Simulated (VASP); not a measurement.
Runs of VASP 6.6.1 on NiS. Symmetry: P6_3/mmc, No. 194, hexagonal system. Conventional cell: a = 3.425 Å, b = 3.425 Å, c = 5.340 Å, α = 90.00°, β = 90.00°, γ = 120.00°. Around Ni (site symmetry -3m) lie 6 S at 2.39 Å and 2 Ni at 2.67 Å. S (site symmetry -6m2) is surrounded by 6 Ni at 2.39 Å. 

| level | spin | U | fixed moment (μB) | gap on the mesh (eV) | pressure (GPa) | moment (μB) |
| --- | --- | --- | --- | --- | --- | --- |
| LDA | collinear, ferromagnetic start | - | - | none | -12.6 | 0.00 |
| LDA+U | collinear, zero start | Ni d U = 4 eV | - | none | -16.4 | 0.00 |
| LDA+U | off | Ni d U = 4 eV | - | none | (b) | - |
| LDA+U | collinear, antiferromagnetic start | Ni d U = 4 eV | - | 0.35 | -7.6 | 0.00 |
| LDA | collinear, antiferromagnetic start | - | - | none | -12.6 | 0.00 |
| LDA | collinear, ferromagnetic start | - | 0 | - | -12.6 | 0.00 |
| LDA | off | - | - | none | -12.6 | - |
| LDA | collinear, ferrimagnetic start | - | - | none | -12.6 | 0.00 |
| LDA+U | collinear, random start | Ni d U = 4 eV | - | 0.35 | (a) | 0.00 |
| LDA | collinear, random start | - | - | none | -12.6 | 0.00 |
| LDA+U | collinear, ferromagnetic start | Ni d U = 4 eV | 3 | - | -6.7 | 3.00 |
| LDA+U | non-collinear, random start | Ni d U = 4 eV | - | none | -16.0 | 0.50 |

Alike in all rows: task single point; potentials or basis VASP PAW LDA potentials, release 64 (Ni, S); cell as given; k mesh 6 × 6 × 4; cutoff (eV) 520; smearing gaussian 0.05 eV.

**Question.** Estimate the missing entries.

**Answer.** (a) -7.7; (b) -16.3.

Caveats: the total moment is fixed, so each spin has its own Fermi level (some runs); U without spin polarisation on a metal has little footing (some runs); the moment is held away from its start (some runs).

A k mesh can miss the band edges.

A gap of «none» marks a metal or a gap under the smearing width.

Wall-clock times with 4 atoms in the input: LDA single point (6 runs), 18 to 61 s each; LDA+U single point (6 runs), 18 s to 13 min each. They ran on one MPI rank of Intel Xeon Platinum 8488C (Sapphire Rapids). Launch command of the longest: `mpirun -np 1 vasp_ncl > vasp.out`. This isn't a like-for-like benchmark. The hosts were shared with other jobs, which can slow a run.
